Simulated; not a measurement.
Does relaxation matter for the field gradients of InBiO3?

Start: a structure deposited in the COD, taken as it stands.

```
CELL_PARAMETERS angstrom
5.95463 0.00000 0.00000
0.00000 5.60182 0.00000
0.00000 0.00000 8.38631
ATOMIC_POSITIONS crystal
In 0.00260 0.50110 0.00000
In 0.99740 0.49890 0.50000
In 0.49740 0.00110 0.50000
In 0.50260 0.99890 0.00000
Bi 0.05955 0.00880 0.77970
Bi 0.94045 0.99120 0.27970
Bi 0.44045 0.50880 0.27970
Bi 0.55955 0.49120 0.77970
O 0.17100 0.21800 0.44700
O 0.82900 0.78200 0.94700
O 0.32900 0.71800 0.94700
O 0.67100 0.28200 0.44700
O 0.34400 0.63000 0.53000
O 0.65600 0.37000 0.03000
O 0.15600 0.13000 0.03000
O 0.84400 0.87000 0.53000
O 0.94600 0.38300 0.77300
O 0.05400 0.61700 0.27300
O 0.55400 0.88300 0.27300
O 0.44600 0.11700 0.77300
```

Atom numbers follow the list; atoms alike are taken as one site, whose name carries the number of the first.

Computed with an electronic-structure code: DFT, PBE, plane waves and PAW, scalar-relativistic, 420 eV cutoff, Γ-centred 4×4×3 k-points, Fermi–Dirac smearing 0.02 eV.

The largest force at the start is 4.1 eV/Å. Relaxing the ions at fixed cell moves them by 0.275 Å at most (atom 10, O) and 0.170 Å rms.

```tsv
site	atom	moved (Å)	first shell before	first shell after	V_zz before (10²¹ V/m²)	η before
In	1	0.143	6 O at 1.93–2.40 Å	6 O at 2.15–2.28 Å	-13.24	0.61
Bi	5	0.099	6 O at 2.20–2.68 Å	6 O at 2.27–2.68 Å	-22.8	0.78
O9	9	0.275	2 In at 1.93–2.33 Å, 1 Bi at 2.34 Å; also 1 Bi at 2.68 Å	2 In at 2.17–2.21 Å, 2 Bi at 2.28–2.52 Å	4.85	0.95
O13	13	0.148	2 In at 2.21–2.28 Å, 2 Bi at 2.28–2.58 Å	2 In at 2.15–2.20 Å, 1 Bi at 2.28 Å; also 1 Bi at 2.68 Å	-4.56	0.27
O17	17	0.129	2 In at 2.04–2.40 Å, 2 Bi at 2.20–2.38 Å	2 In at 2.15–2.28 Å, 2 Bi at 2.27–2.45 Å	-3.01	0.64
```

**Question.** What are V_zz and η after the relaxation?

**Answer.** 

```csv
site,atom,V_zz after,η after,change of V_zz
In,1,2.98,0.07,–
Bi,5,16.05,0.69,–
O9,9,-3.59,0.70,–
O13,13,-5.67,0.30,-1.11
O17,17,-4.16,0.72,-1.15
```

The largest change of V_zz along a kept axis is on O17, from -3.01 to -4.16. The whole tensor moves most on In, by 11.95 along its most changed direction. In per cent, |V_zz| changes by +24 to +38 on O (all sites that start above 0.5, bar those whose gradient vanishes or changes sign or whose main axis turns by over 40°). On Bi, In, O9 the largest principal value lies along another axis in the second run, so the two V_zz can't be compared directly. Forces this large mark an entry whose positions are poorly determined or wrongly transcribed.

Spin–orbit coupling is left out, which by the program's warning shifts gradients at and beside heavy atoms such as Bi by some per cent, and by up to a factor of two.
Before: The database positions are far from the calculated equilibrium, so these values describe the entry as written and may be far from the real compound's.
After: At this cell the principal stresses reach 6 GPa in size with PBE, which can matter for small gradients. The database positions were far from equilibrium, so the relaxed structure may not be the compound's real one.

Time and hardware: of two timed runs behind this (inputs of 20 atoms), the shorter needed 65 s of wall time and the longer 4.2 min, on one thread of Arm Neoverse V2. Launch command: `dft run input.yaml --threads 1 --pin off --max-ram 3072MiB --backend cpu --events-out ev --progress --plain --runs-dir out`. The hosts were shared with other jobs. The program was a development build.
